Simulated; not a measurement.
Ra:

```xyz
1
Lattice="-2.5740 2.5740 2.5740 2.5740 -2.5740 2.5740 2.5740 2.5740 -2.5740" Properties=species:S:1:pos:R:3 pbc="T T T"
Ra    0.0000    0.0000    0.0000
```

```yaml
Program: an electronic-structure code
Task: relaxation of cell and atoms
Functional: PBE
Potentials_or_basis: SSSP precision PAW
Cutoff: 1225 eV
Density_cutoff: 12245 eV
k_mesh: 7 × 7 × 7
Occupations: methfessel-paxton, width 0.05 eV
Spin: no spin polarisation
```

At the start: volume 68.22 Å³/atom.

Problem. How do energy, volume and symmetry change on relaxing?

Solution. It ends after 6 steps and the volume is 72.08 Å³/atom (+5.7 %); space group Im-3m (No. 229, to 0.05 Å).

Step by step:
```tsv
step	energy change (eV)	largest force (eV/Å)	volume (Å³)
1	0.0000	0.0000	68.22
2	-0.0019	0.0000	69.09
3	-0.0040	0.0000	71.67
4	-0.0052	0.0000	71.67
5	-0.0052	0.0000	72.08
6	-0.0053	0.0000	72.08
```

Final structure:
```cif
data_structure
_symmetry_space_group_name_H-M 'P 1'
_symmetry_Int_Tables_number 1
_cell_length_a 4.5410
_cell_length_b 4.5410
_cell_length_c 4.5410
_cell_angle_alpha 109.471
_cell_angle_beta 109.471
_cell_angle_gamma 109.471
_cell_volume 72.08
loop_
_atom_site_label
_atom_site_type_symbol
_atom_site_fract_x
_atom_site_fract_y
_atom_site_fract_z
_atom_site_occupancy
Ra1 Ra 0.00000 0.00000 0.00000 1
```

Caveat: the plane-wave basis is chosen anew once the cell has moved, so the energies of steps on either side of that aren't comparable.

Time and hardware: the PBE cell relaxation behind this took 13 s of wall time on 2 threads of Intel Xeon 6975P-C (Granite Rapids), with a peak memory of 1.1 GiB. The command was `dft run input.yaml --threads 2 --pin off --max-ram 5632MiB --backend cpu --events-out ev --progress --plain --runs-dir out`. The host was shared, so the time is rough. The program was a development build.
